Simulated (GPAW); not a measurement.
NdSb: band structure with PBE

NdSb:

```
Nd Sb
1.0
     0.00000    3.16900    3.16900
     3.16900    0.00000    3.16900
     3.16900    3.16900    0.00000
Nd Sb
1 1
Direct
  0.00000 0.00000 0.00000
  0.50000 0.50000 0.50000
```

```yaml
Program: GPAW 26.7.0
Task: band structure
Functional: PBE
Potentials_or_basis: GPAW PAW data sets (gpaw-data 1.2.1)
Cutoff: 800 eV
Basis: pw
k_mesh: 7 × 7 × 7
Occupations: fermi-dirac, width 0.05 eV
Spin: collinear spin, ferromagnetic start
Starting_moments: "[3.0, 0.0] μB"
Maxiter: 150
Band_path: GXWKGLUWLK,UX
Band_points: 60
```

| Item | Value |
| --- | --- |
| Pressure | 1.7 GPa |
| Band gap along the path | none (metal or under the smearing width) |
| Net moment | 3.11 μB per cell |
| Site moments | Nd +3.10; Sb -0.09 μB |

Levels at the corners of the path, in eV from the Fermi level:
Spin up:
```
point  band 12  band 13  band 14  band 15  band 16  band 17  band 18  band 19  band 20  band 21
    Γ    -0.48    -0.48    -0.10     0.05     0.05     0.05     1.58     1.58     1.58     1.81
    X    -0.62    -0.62    -0.04    -0.02    -0.01     0.00     0.00     0.02     0.82     0.82
    W    -1.45    -1.45    -0.05    -0.05    -0.01    -0.01     0.02     0.03     0.14     3.04
    K    -1.59    -0.94    -0.06    -0.04    -0.02     0.01     0.01     0.02     0.25     1.77
    Γ    -0.48    -0.48    -0.10     0.05     0.05     0.05     1.58     1.58     1.58     1.81
    L    -1.39    -1.39    -0.08    -0.05    -0.05     0.02     0.02     0.04     0.06     3.65
    U    -1.59    -0.94    -0.06    -0.04    -0.02     0.01     0.01     0.02     0.25     1.77
    W    -1.45    -1.45    -0.05    -0.05    -0.01    -0.01     0.02     0.03     0.14     3.04
    L    -1.39    -1.39    -0.08    -0.05    -0.05     0.02     0.02     0.04     0.06     3.65
    K    -1.59    -0.94    -0.06    -0.04    -0.02     0.01     0.01     0.02     0.25     1.77
    U    -1.59    -0.94    -0.06    -0.04    -0.02     0.01     0.01     0.02     0.25     1.77
    X    -0.62    -0.62    -0.04    -0.02    -0.01     0.00     0.00     0.02     0.82     0.82
```
Spin down:
| point | band 10 | band 11 | band 12 | band 13 | band 14 | band 15 | band 16 | band 17 |
| --- | --- | --- | --- | --- | --- | --- | --- | --- |
| Γ | -9.08 | 0.46 | 0.46 | 0.46 | 1.92 | 1.92 | 1.92 | 2.09 |
| X | -8.32 | -1.60 | -0.15 | -0.15 | 0.24 | 2.09 | 2.13 | 2.15 |
| W | -8.03 | -1.61 | -1.35 | -1.35 | 1.91 | 1.91 | 2.13 | 2.13 |
| K | -8.05 | -1.78 | -1.51 | -0.78 | 1.45 | 2.06 | 2.12 | 2.14 |
| Γ | -9.08 | 0.46 | 0.46 | 0.46 | 1.92 | 1.92 | 1.92 | 2.09 |
| L | -7.64 | -3.26 | -1.35 | -1.35 | 1.90 | 2.08 | 2.08 | 2.17 |
| U | -8.05 | -1.78 | -1.51 | -0.78 | 1.45 | 2.06 | 2.12 | 2.14 |
| W | -8.03 | -1.61 | -1.35 | -1.35 | 1.91 | 1.91 | 2.13 | 2.13 |
| L | -7.64 | -3.26 | -1.35 | -1.35 | 1.90 | 2.08 | 2.08 | 2.17 |
| K | -8.05 | -1.78 | -1.51 | -0.78 | 1.45 | 2.06 | 2.12 | 2.14 |
| U | -8.05 | -1.78 | -1.51 | -0.78 | 1.45 | 2.06 | 2.12 | 2.14 |
| X | -8.32 | -1.60 | -0.15 | -0.15 | 0.24 | 2.09 | 2.13 | 2.15 |

Run time: 5.8 min on 1 thread of Arm Neoverse V1, with other jobs on the host, peak memory 0.68 GiB.

Caveat: one-centre terms of the f shell are cut off; the magnetic or orbital state may not be the lowest; spin-orbit coupling is left out, which moves the levels of the heavy elements; without U or exact exchange the f levels are misplaced, which can close gaps and shift moments and volumes. The state reached can hang on the start; a lower one may exist.
